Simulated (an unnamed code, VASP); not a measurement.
## Ti3AlC2 in two plane-wave programs

Wanted: the spread between two codes on one cell, functional and k mesh. The cell is taken from a series of runs on this material, whose earlier steps may have relaxed, scaled, displaced or heated it; both programs get it as it stands.

Method: plane waves, with VASP 6.6.1 beside it; PBEsol and LDA, in the unnamed code.

### 1. The structure

It takes space group P6_3/mmc (No. 194, hexagonal). Conventional cell: a = 3.053 Å, b = 3.053 Å, c = 18.479 Å, α = 90.00°, β = 90.00°, γ = 120.00°. Nearest to Ti lie 3 C at 2.06 Å and 3 Al at 2.88 Å. Ti has 6 C at 2.18 Å nearest. Nearest to Al lie 6 Ti at 2.88 Å and 6 Al at 3.05 Å. C has 6 Ti at 2.06 to 2.18 Å nearest. Farther neighbours are not listed.

Coordinates:

```
Ti Al C
1.0
     3.05289    0.00000    0.00000
    -1.52644    2.64388    0.00000
     0.00000    0.00000   18.47888
Ti Al C
6 2 4
Cartesian
  1.5264 0.8813 6.8935
  0.0000 1.7626 16.1329
  0.0000 1.7626 11.5854
  1.5264 0.8813 2.3460
  0.0000 0.0000 9.2394
  0.0000 0.0000 0.0000
  0.0000 0.0000 13.8592
  0.0000 0.0000 4.6197
  0.0000 1.7626 7.9613
  1.5264 0.8813 17.2008
  0.0000 1.7626 1.2781
  1.5264 0.8813 10.5175
```

### 2. VASP: single point, PBEsol, pair 1

A single point takes one fixed geometry, so differences don't come from the geometry; what else differs is listed under the comparison.

Lines of VASP's logs that name or quote its potential files are left out.

INCAR

```
SYSTEM = Ti3AlC2
PREC = Accurate
ENCUT = 600
EDIFF = 1E-06
NELM = 120
ISMEAR = 0
SIGMA = 0.1
LREAL = .FALSE.
ALGO = Normal
GGA = PS
NBANDS = 59
LASPH = .TRUE.
LORBIT = 11
LWAVE = .FALSE.
LCHARG = .FALSE.
ISIF = 2
GGA_COMPAT = .FALSE.
KPAR = 2
```

POSCAR

```
Ti3AlC2
1.0
    3.0528856326      0.0000000000      0.0000000000
   -1.5264428163      2.6438765127      0.0000000000
    0.0000000000      0.0000000000     18.4788813305
Ti Al C
6 2 4
Direct
    0.6666666667      0.3333333333      0.3730462747
    0.3333333333      0.6666666667      0.8730462747
    0.3333333333      0.6666666667      0.6269537253
    0.6666666667      0.3333333333      0.1269537253
    0.0000000000      0.0000000000      0.5000000000
    0.0000000000      0.0000000000      0.0000000000
    0.0000000000      0.0000000000      0.7500000000
    0.0000000000      0.0000000000      0.2500000000
    0.3333333333      0.6666666667      0.4308340764
    0.6666666667      0.3333333333      0.9308340764
    0.3333333333      0.6666666667      0.0691659236
    0.6666666667      0.3333333333      0.5691659236
```

KPOINTS

```
Automatic mesh
0
Gamma
6 6 1
0 0 0
```

Potentials, in the order of the species: Ti_sv, Al and C (PBE family, release 64).

On the command line:

```sh
$ mpirun -np 2 vasp_std
```

Numbers of over 12 decimals in the logs are rounded to 6 here.

The program printed:

```text
[banner, memory and clock lines left out]
running    2 mpi-ranks, on    1 nodes
 distrk:  each k-point on    1 cores,    2 groups
 distr:  one band on    1 cores,    1 groups

 POSCAR found type information on POSCAR TiAlC
 POSCAR found :  3 types and      12 ions
|                                                                             |
|               ----> ADVICE to this user running VASP <----                  |
|                                                                             |
|     You enforced a specific xc type in the INCAR file but a different       |
|     [... a line on the potential file left out ...]
|     I HOPE YOU KNOW WHAT YOU ARE DOING!                                     |
|                                                                             |

 LDA part: xc-table for (Slater+PW92), standard interpolation
 POSCAR, INCAR and KPOINTS ok, starting setup
 FFT: planning ... GRIDC
 FFT: planning ... GRID_SOFT
 FFT: planning ... GRID
 WAVECAR not read
 entering main loop
       N       E                     dE             d eps       ncg     rms          rms(c)
DAV:   1     0.136648114515E+04    0.13665E+04   -0.48223E+04   826   0.206E+03
DAV:   2     0.944800370900E+02   -0.12720E+04   -0.12342E+04   826   0.623E+02
DAV:   3    -0.109201823109E+03   -0.20368E+03   -0.19666E+03  1198   0.210E+02
DAV:   4    -0.132187864497E+03   -0.22986E+02   -0.22861E+02  1188   0.656E+01
DAV:   5    -0.133754822934E+03   -0.15670E+01   -0.15656E+01  1300   0.151E+01    0.419E+01
DAV:   6    -0.107297077102E+03    0.26458E+02   -0.20984E+02  1125   0.764E+01    0.125E+01
DAV:   7    -0.107696608999E+03   -0.39953E+00   -0.37790E+01  1212   0.327E+01    0.101E+01
DAV:   8    -0.106887616697E+03    0.80899E+00   -0.10595E+01  1115   0.171E+01    0.610E+00
DAV:   9    -0.106787231530E+03    0.10039E+00   -0.14082E+00  1190   0.632E+00    0.177E+00
DAV:  10    -0.106774282536E+03    0.12949E-01   -0.31982E-01  1241   0.327E+00    0.958E-01
DAV:  11    -0.106782686579E+03   -0.84040E-02   -0.50010E-02  1228   0.155E+00    0.382E-01
DAV:  12    -0.106781350214E+03    0.13364E-02   -0.14174E-02  1124   0.120E+00    0.807E-02
DAV:  13    -0.106781450129E+03   -0.99916E-04   -0.14589E-03  1140   0.212E-01    0.360E-02
DAV:  14    -0.106781433463E+03    0.16666E-04   -0.12210E-04  1204   0.659E-02    0.157E-02
DAV:  15    -0.106781431512E+03    0.19511E-05   -0.19589E-05  1148   0.360E-02    0.793E-03
DAV:  16    -0.106781431646E+03   -0.13425E-06   -0.10669E-05  1036   0.185E-02    0.238E-03
DAV:  17    -0.106781431710E+03   -0.63925E-07   -0.10544E-06   564   0.794E-03
   1 F= -.10678143E+03 E0= -.10676687E+03  d E =-.291296E-01
```

OUTCAR, selected parts (step 2):

```text
ion  position               nearest neighbor table
   1  0.667  0.333  0.373-   9 2.06   9 2.06   9 2.06   8 2.88   8 2.88   8 2.88
   2  0.333  0.667  0.873-  10 2.06  10 2.06  10 2.06   7 2.88   7 2.88   7 2.88
   3  0.333  0.667  0.627-  12 2.06  12 2.06  12 2.06   7 2.88   7 2.88   7 2.88
   4  0.667  0.333  0.127-  11 2.06  11 2.06  11 2.06   8 2.88   8 2.88   8 2.88
   5  0.000  0.000  0.500-  12 2.18   9 2.18  12 2.18   9 2.18  12 2.18   9 2.18
   6  0.000  0.000  0.000-  10 2.18  11 2.18  10 2.18  11 2.18  10 2.18  11 2.18
   7  0.000  0.000  0.750-   2 2.88   3 2.88   2 2.88   3 2.88   2 2.88   3 2.88
   8  0.000  0.000  0.250-   1 2.88   4 2.88   1 2.88   4 2.88   1 2.88   4 2.88
   9  0.333  0.667  0.431-   1 2.06   1 2.06   1 2.06   5 2.18   5 2.18   5 2.18
  10  0.667  0.333  0.931-   2 2.06   2 2.06   2 2.06   6 2.18   6 2.18   6 2.18
  11  0.333  0.667  0.069-   4 2.06   4 2.06   4 2.06   6 2.18   6 2.18   6 2.18
  12  0.667  0.333  0.569-   3 2.06   3 2.06   3 2.06   5 2.18   5 2.18   5 2.18

  LATTYP: Found a hexagonal cell.
 ALAT       =     3.0528856326
 C/A-ratio  =     6.0529228914

 Subroutine GETGRP returns: Found 24 space group operations
 (whereof 12 operations were pure point group operations)

The static configuration has the point symmetry D_3d.
 The point group associated with its full space group is D_6h.

 Found      7 irreducible k-points:

   k-points           NKPTS =      7   k-points in BZ     NKDIM =      7   number of bands    NBANDS=     59

   dimension x,y,z NGX =    24 NGY =   24 NGZ =  150
   dimension x,y,z NGXF=    48 NGYF=   48 NGZF=  300

   ENCUT  =  600.0 eV  44.10 Ry    6.64 a.u.   6.10  6.10 36.91*2*pi/ulx,y,z

   NELECT =      94.0000    total number of electrons

 k-points in reciprocal lattice and weights: Automatic mesh
   0.00000000  0.00000000  0.00000000       0.028
   0.16666667  0.00000000  0.00000000       0.167
   0.33333333 -0.00000000  0.00000000       0.167
   0.50000000  0.00000000  0.00000000       0.083
   0.16666667  0.16666667  0.00000000       0.167
   0.33333333  0.16666667  0.00000000       0.333
   0.33333333  0.33333333  0.00000000       0.056

 average (electrostatic) potential at core
       1 -71.7187       2 -71.7187       3 -71.7187       4 -71.7187       5 -71.7306
       6 -71.7306       7 -70.8142       8 -70.8142       9 -45.3869      10 -45.3869
      11 -45.3869      12 -45.3869

 E-fermi :   8.4840

 k-point     1 :       0.0000    0.0000    0.0000
  band No.  band energies     occupation
    ...
     40       6.9963      2.00000
     41       6.9963      2.00000
     42       7.0005      2.00000
     43       7.0005      2.00000
     44       7.4166      2.00000
     45       9.1208      0.00000
     46       9.2035      0.00000
     47       9.2035      0.00000
     48       9.2132      0.00000
     49       9.2132      0.00000
    ...

 k-point     2 :       0.1667    0.0000    0.0000
  band No.  band energies     occupation
    ...
     42       6.8841      2.00000
     43       7.1226      2.00000
     44       7.4538      2.00000
     45       8.4701      1.15489
     46       8.4973      0.85012
     47       9.0128      0.00000
     48       9.3673      0.00000
     49       9.4811      0.00000
     50       9.5649      0.00000
     51       9.5893      0.00000
    ...

 k-point     3 :       0.3333   -0.0000    0.0000
  band No.  band energies     occupation
    ...
     44       7.3889      2.00000
     45       7.4160      2.00000
     46       7.5818      2.00000
     47       8.0569      2.00000
     48       8.1449      2.00000
     49       9.7605      0.00000
     50      10.0807      0.00000
     51      10.2917      0.00000
     52      10.4917      0.00000
     53      10.5785      0.00000
    ...

  Total        0.0870734      0.0870734      0.0846315      0.0000000     -0.0000000      0.0000000
  in kB        0.9353387      0.9353387      0.9091073      0.0000000     -0.0000000      0.0000000
  external PRESSURE =       0.9265949 kB  Pullay stress =       0.0000000 kB

  energy-cutoff  :      600.00
  volume of cell :      149.15
      direct lattice vectors                 reciprocal lattice vectors
     3.052885633  0.000000000  0.000000000     0.327558946  0.189116246  0.000000000
    -1.526442816  2.643876513  0.000000000     0.000000000  0.378232491  0.000000000
     0.000000000  0.000000000 18.478881330     0.000000000  0.000000000  0.054115830

 POSITION                                       TOTAL-FORCE (eV/Angst)
 -----------------------------------------------------------------------------------
      1.52644      0.88129      6.89348         0.000000      0.000000     -0.018006
     -0.00000      1.76258     16.13292        -0.000000      0.000000     -0.018006
     -0.00000      1.76258     11.58540        -0.000000     -0.000000      0.018006
      1.52644      0.88129      2.34596         0.000000     -0.000000      0.018006
      0.00000      0.00000      9.23944        -0.000000      0.000000      0.000000
      0.00000      0.00000      0.00000        -0.000000      0.000000      0.000000
      0.00000      0.00000     13.85916        -0.000000      0.000000      0.000000
      0.00000      0.00000      4.61972         0.000000     -0.000000      0.000000
     -0.00000      1.76258      7.96133        -0.000000     -0.000000      0.003674
      1.52644      0.88129     17.20077        -0.000000      0.000000      0.003674
     -0.00000      1.76258      1.27811         0.000000      0.000000     -0.003674
      1.52644      0.88129     10.51755        -0.000000      0.000000     -0.003674
 -----------------------------------------------------------------------------------
    total drift:                               -0.000000      0.000000      0.000000

  FREE ENERGIE OF THE ION-ELECTRON SYSTEM (eV)
  ---------------------------------------------------
  free  energy   TOTEN  =      -106.7814317102 eV

  energy  without entropy=     -106.7523021596  energy(sigma->0) =     -106.76686693

 total charge
# of ion       s       p       d       tot
------------------------------------------
    1        2.212   6.222   1.985  10.419
    2        2.212   6.222   1.985  10.419
    3        2.212   6.222   1.985  10.419
    4        2.212   6.222   1.985  10.419
    5        2.202   6.257   1.978  10.438
    6        2.202   6.257   1.978  10.438
    7        0.435   0.359   0.000   0.794
    8        0.435   0.359   0.000   0.794
    9        0.892   1.537   0.000   2.429
   10        0.892   1.537   0.000   2.429
   11        0.892   1.537   0.000   2.429
   12        0.892   1.537   0.000   2.429
--------------------------------------------------
tot         17.691  44.269  11.898  73.858

[... 3 further parts left out ...]
```

The k-mesh is coarse for a metal.

The run ends at a pressure of 0.09 GPa, with forces up to 0.018 eV/Å.

### 3. The unnamed code: single point, PBEsol, pair 1

The unnamed code runs on its default PAW (the set named soft_2) files.

The same cell, functional, mesh and smearing now go to the unnamed code, which takes its cutoff from its data sets.

input.yaml

```yaml
crystal:
  lattice:
    - [3.0528856326, 0.0, 0.0]
    - [-1.5264428163, 2.6438765127, 0.0]
    - [0.0, 0.0, 18.4788813305]
  atoms:
    - { symbol: Ti, position: [0.6666666667, 0.3333333333, 0.3730462747] }
    - { symbol: Ti, position: [0.3333333333, 0.6666666667, 0.8730462747] }
    - { symbol: Ti, position: [0.3333333333, 0.6666666667, 0.6269537253] }
    - { symbol: Ti, position: [0.6666666667, 0.3333333333, 0.1269537253] }
    - { symbol: Ti, position: [0.0, 0.0, 0.5] }
    - { symbol: Ti, position: [0.0, 0.0, 0.0] }
    - { symbol: Al, position: [0.0, 0.0, 0.75] }
    - { symbol: Al, position: [0.0, 0.0, 0.25] }
    - { symbol: C, position: [0.3333333333, 0.6666666667, 0.4308340764] }
    - { symbol: C, position: [0.6666666667, 0.3333333333, 0.9308340764] }
    - { symbol: C, position: [0.3333333333, 0.6666666667, 0.0691659236] }
    - { symbol: C, position: [0.6666666667, 0.3333333333, 0.5691659236] }
kpoints:
  mp_grid: { grid: [6, 6, 1] }
hamiltonian:
  xc: pbesol
scf:
  occupations: { method: gaussian, width: 0.1 }
  n_extra_bands: 24
output:
  forces: true
  stress: true
  eigenvalues: true
  dos: { de: 0.005, nscf_kmesh: { grid: [12, 12, 2] } }
```

On the command line:

```sh
$ dft run input.yaml --threads 8 --pin off --max-ram 16384MiB --backend cpu --events-out ev --progress --plain --runs-dir out
```

The program printed:

```text
scf.n_extra_bands = 24 over 47 filled bands (N_el = 94.0): the run solves 71 bands
Engine: dft, aarch64-unknown-linux-gnu
Pseudopotentials: kind: paw
Pseudopotential: Ti, paw, valence charge 12, recommended cutoff 420 eV (normal), Ti.paw
Pseudopotential: Al, paw, valence charge 3, recommended cutoff 420 eV (normal), Al.paw
Pseudopotential: C, paw, valence charge 4, recommended cutoff 420 eV (normal), C.paw
Functional definition: PBEsol
  exchange = pbesol_x
  correlation = pbesol_c
Crystal: 12 atoms, lattice volume = 149.151 Å³
Basis set: ecut = 420 eV, 2905 PW (Γ), exchange–correlation on 48×48×250 points (8 copies of the dense FFT grid, shifted against one another)
Bands: 71, of which v1, the nominal top of the filled ones, is band 47 counted from 1 (46 counted from 0)
Symmetry: 24 space group operations
Space group: P63/mmc (ITA 194), of the structure as read, at distance tolerance 5.3e-5 Å
k-points: 7 of 36
Non-local potential: Ti, projectors of the file, l = 0: 3, l = 1: 2, l = 2: 3, l = 3: 1
Non-local potential: Al, projectors of the file, l = 0: 2, l = 1: 2, l = 2: 1
Non-local potential: C, projectors of the file, l = 0: 2, l = 1: 2, l = 2: 1
PAW form: soft (Blöchl's): semilocal exchange-correlation on the pseudo side does not see the compensation charge
PAW frozen core: Ti, regenerated for the run's functional, and the local potential with it (the file was generated under x = pbe(κ = 0.804, μ = 0.219515), c = pbe(β = 0.066725))
PAW frozen core: Al, regenerated for the run's functional, and the local potential with it (the file was generated under x = pbe(κ = 0.804, μ = 0.219515), c = pbe(β = 0.066725))
PAW frozen core: C, regenerated for the run's functional, and the local potential with it (the file was generated under x = pbe(κ = 0.804, μ = 0.219515), c = pbe(β = 0.066725))
PAW one-centre angular grid: Ti, 590 points (default); XC on 64 Gauss nodes
PAW one-centre angular grid: Al, 110 points (default); XC on 64 Gauss nodes
PAW one-centre angular grid: C, 110 points (default); XC on 64 Gauss nodes
Initial density: superposition of atomic densities (neutral atoms: chi_scale 0, normalization atom), corrected by the library's trained network
Initial wavefunctions: pseudopotential atomic-orbital guess
Functional: x = pbesol(κ = 0.804, μ = 0.123457), c = pbesol(β = 0.046)
SCF iter   1: F=—  HF=-16889.306043 eV  |F-HF|=—  |Δ(HF+E_count)|=         —  Δρ=6.19e-3  dr2=7.53e-2  ethr=1.77e-3  ⟨swp⟩=5.1  Hψ=1965  notcnv=0  defer=14
preconditioner: auto → Kerker (q_TF=auto, 2.526 Å⁻¹)  [metal: Δε(μ)=0.027 eV  Ē_g=7.109 eV  σ=0.100 eV  W_gap=0.15  n_scr=44 (ndim 8)  ℏωp=20.6 eV  f_vac=0.000  D(μ)=5.72/eV (n_scr^D=56)]
SCF iter   2: F=—  HF=-16889.290983 eV  |F-HF|=—  |Δ(HF+E_count)|=   1.51e-2  Δρ=3.01e-3  dr2=2.24e-2  ethr=8.01e-5  ⟨swp⟩=1.3  Hψ=578  notcnv=0  defer=53
SCF iter   3: F=—  HF=-16889.286582 eV  |F-HF|=—  |Δ(HF+E_count)|=   4.40e-3  Δρ=3.82e-4  dr2=7.61e-4  ethr=2.39e-5  ⟨swp⟩=2.0  Hψ=533  notcnv=0  defer=53
SCF iter   4: F=—  HF=-16889.286528 eV  |F-HF|=—  |Δ(HF+E_count)|=   5.41e-5  Δρ=1.02e-4  dr2=7.36e-5  ethr=8.10e-7  ⟨swp⟩=2.0  Hψ=426  notcnv=0  defer=53
SCF iter   5: F=—  HF=-16889.286475 eV  |F-HF|=—  |Δ(HF+E_count)|=   5.27e-5  Δρ=2.55e-5  dr2=5.31e-6  ethr=7.83e-8  ⟨swp⟩=2.0  Hψ=413  notcnv=0  defer=53
SCF iter   6: F=—  HF=-16889.286475 eV  |F-HF|=—  |Δ(HF+E_count)|=   5.11e-7  Δρ=9.97e-6  dr2=2.67e-7  ethr=5.64e-9  ⟨swp⟩=2.3  Hψ=508  notcnv=0  defer=53
SCF iter   7: F=-16889.286475 eV  HF=-16889.286475 eV  |F-HF|=3.06e-8  |Δ(HF+E_count)|=   5.14e-8  Δρ=2.94e-6  dr2=3.51e-8  ethr=1.06e-10  ⟨swp⟩=8.9  Hψ=2073  notcnv=0
SCF 1 converged in 7 iterations: F = -16889.286475 eV  dr2 = 3.51e-8
  greatest PAW one-centre occupation: 0.999 electrons in one spin orbital (limit 2), on the Ti atom at site 5 (counted from 0), in its partial waves of l = 0
NSCF: frozen V_eff on 38 k-points
SCF converged after 7 iterations
Free energy (F): -16889.286475 eV
Harris-Foulkes:  -16889.286475 eV  (|F-HF|=3.06e-8)
Internal energy: -16889.257403 eV  (E = F + TS)
E sigma→0 (E₀):  -16889.271939 eV
Entropy (-TS):   -0.029072 eV (-2.423 meV/atom)
Fermi energy:    12.518213 eV
--- Per-component energies (eV) ---
  E_band       = -855.703609
  E_kinetic    = 2046.031903
  E_local      = -8761.548612  (includes V_loc(G=0)·N_el)
  E_nonlocal   = 173.013135
  E_hartree    = 3887.403733
  E_xc         = -860.041120
  E_vxc        = -1038.353671  (∫ρ·V_xc dr)
  E_paw        = -7420.663038  (= ΣΔE_a)
  E_vpaw       = -1049.666120  (= ΣTr[D̂ρ^β])
  E_aug_tail   = 0.000724  (compensation charges beyond the density's cutoff)
  E_ewald      = -5954.413113
  E_core_change = 0.958986  (= ΣΔE_core)
  E_smearing   = -0.029072  (= −TS)
  E_closure    = -0.000000  (closes the sum)
  Σ components = -16889.286475   (vs F -16889.286475, Δ=0.00e0)
--- Forces (eV/Å), atoms counted from 1 ---
  atom   1  Ti     0.00000000    -0.00000000    -0.00027834
  atom   2  Ti    -0.00000000     0.00000000    -0.00027834
  atom   3  Ti    -0.00000000     0.00000000     0.00027834
  atom   4  Ti     0.00000000    -0.00000000     0.00027834
  atom   5  Ti     0.00000000     0.00000000     0.00000000
  atom   6  Ti     0.00000000     0.00000000     0.00000000
  atom   7  Al     0.00000000    -0.00000000     0.00000000
  atom   8  Al     0.00000000     0.00000000    -0.00000000
  atom   9  C      0.00000000     0.00000000     0.00106382
  atom  10  C     -0.00000000    -0.00000000     0.00106382
  atom  11  C      0.00000000     0.00000000    -0.00106382
  atom  12  C      0.00000000    -0.00000000    -0.00106382
  max |Σ_I F_I| component: 3.47e-17 eV/Å
--- Stress (GPa, compression-positive) ---
       -0.013754      -0.000000      -0.000000
        0.000000      -0.013754       0.000000
       -0.000000       0.000000      -0.025566
  P = ⅓ Tr σ = -0.0177 GPa (-0.177 kbar)
--- Band table (eV; the first three rows and the last of 7) ---
  k-point 0: bands = [... 43 lower, 11.4491, 13.1569, 13.2411, 13.2411, 13.2508, 13.2508, 13.2809, 14.3317, ... 20 higher]
  k-point 1: bands = [... 43 lower, 11.4855, 12.5046, 12.5318, 13.0491, 13.4043, 13.5200, 13.6034, 13.6279, ... 20 higher]
  k-point 2: bands = [... 43 lower, 11.4206, 11.4471, 11.6131, 12.0890, 12.1776, 13.7970, 14.1200, 14.3271, ... 20 higher]
  k-point 6: bands = [... 43 lower, 11.1661, 11.3856, 11.3856, 11.7386, 11.7992, 12.8871, 12.8871, 14.3618, ... 20 higher]
```

It took 1.8 s on 8 threads of Arm Neoverse V2, shared host; peak memory 0.82 GiB.

The column dr2 measures how far the density is from self-consistency, as an energy; F and HF (Harris–Foulkes) agree once it is small.

### 4. Comparison

Known differences besides the potentials themselves: the cutoff is 420 eV in the unnamed code and 600 eV in VASP; the unnamed code makes its cores anew for this functional, VASP keeps those of its PBE data sets. Total energies have different zeros and are not compared.

Compared:

| quantity | unnamed code | VASP | difference |
| --- | --- | --- | --- |
| pressure (GPa) | -0.02 | 0.09 | -0.11 |

The largest component of a force difference here is 18 meV/Å.

(Part 1 of 2 ends here.)

[Lines on the potential files, build, host, timing and source positions are cut from VASP's logs without a mark.]

[Logs are printed without paths, hosts, clocks, repeated set-up lines and the standing remarks that a program may print on its own settings, such as how far it seeks lower states.]

[Hosts, paths, dates, database ids (printed as entryN), source tags and the programs' standing remarks are cut or masked in the printed files.]

[VASP runs that did not converge can be left out without a line of their own.]
